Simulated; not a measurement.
Runs of the program on EuNiGe3. Symmetry: I4mm, No. 107, tetragonal system. The conventional cell has a = 4.332 Å, b = 4.332 Å, c = 9.813 Å, α = 90.00°, β = 90.00°, γ = 90.00°. Around Eu (site symmetry 4mm) lie 12 Ge at 3.17 to 3.30 Å and 5 Ni at 3.38 to 3.42 Å. Ge (site symmetry 4mm) has 1 Ni at 2.33 Å as nearest neighbours. Ge (site symmetry 2mm) has 2 Ni at 2.37 Å and 2 Ge at 2.70 Å as nearest neighbours. Ni (site symmetry 4mm) is surrounded by 5 Ge at 2.33 to 2.37 Å. The cell is a database's computed one.

```tsv
spin	k mesh	gap on the mesh (eV)	pressure (GPa)	moment (μB)	largest force (eV/Å)
collinear, ferromagnetic start	9 × 9 × 9	none	1.8	6.75	0.11
off	9 × 9 × 9	none	-0.9	-	(a)
non-collinear, random start	6 × 6 × 6	none	1.8	6.79	0.17
collinear, random start	9 × 9 × 9	none	1.8	6.75	0.11
collinear, ferrimagnetic start	9 × 9 × 9	none	1.8	6.75	0.11
collinear, antiferromagnetic start	9 × 9 × 9	none	1.8	6.75	0.11
```

Alike in all rows: task single point; level PBE; potentials or basis built-in PAW; cell as given; cutoff (eV) 420; smearing fermi-dirac 0.05 eV.

Question: Estimate the missing entries.

Answer: (a) 0.21.

Caveats: without U or exact exchange the f levels are misplaced, which can close gaps and shift moments and volumes; spin-orbit coupling is left out, which moves the levels of the heavy elements (some runs).

A k mesh can miss the band edges, and the runs leave out spin-orbit coupling on Eu, Ge.

A gap of «none» marks a metal or a gap under the smearing width.

Timing: 6 timed runs behind this (PBE single point; inputs of 5 atoms) took 41 s to 2.1 min of wall time each (median 98 s), on 2 threads of Arm Neoverse V1. Launch command: `dft run input.yaml --threads 2 --pin off --max-ram 5632MiB --backend cpu --events-out ev --progress --plain --runs-dir out`. The hosts were shared with other jobs. The program was a development build.
